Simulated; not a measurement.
## OsRu: how the free axis answers a strain

OsRu, P-6m2, a = 2.735 Å, c = 4.328 Å. The structure is a Materials Project entry; whether it is the stable form wasn't checked. The program: PBE, PAW, 420 eV, Γ-centred 18×18×10 mesh on 2 atoms, Gaussian smearing 0.10 eV; no spin polarisation. Series: biaxial strain in the a-b plane, c and atoms relaxed; x is the strain in per cent. y is the change of c in per cent of 4.328 Å.

| x (%) | y (%) |
| --- | --- |
| -6.0 | ? |
| -4.0 | 2.17 |
| -2.0 | 1.10 |
| 0.0 | 0.00 |
| 2.0 | -1.17 |
| 4.0 | -2.28 |
| 6.0 | -3.36 |

Question: Fit y = c1 x + c2 x² to the other rows, say what c1 measures, and predict the missing y.

Answer: Least squares on the rows shown. y = −0.5541 x − 0.001803 x². With no stress along c, c1 = −2C13/C33 = -0.554. At x = -6.0 the fit asked for gives 3.26 %. The run gave 3.23 %, so the fit is 0.03 % too high, within the rms miss on the fitted rows (0.03 %).

Spin–orbit coupling is left out, which can shift energies with elements as heavy as these.

Wall-clock times with 2 atoms in the input, where recorded: PBE single point, 7.4 s; PBE cell relaxation (6 runs), 23 to 29 s each. They ran on one thread (processor not recorded). The times give a sense of scale, and aren't a controlled comparison. The program was a development build.
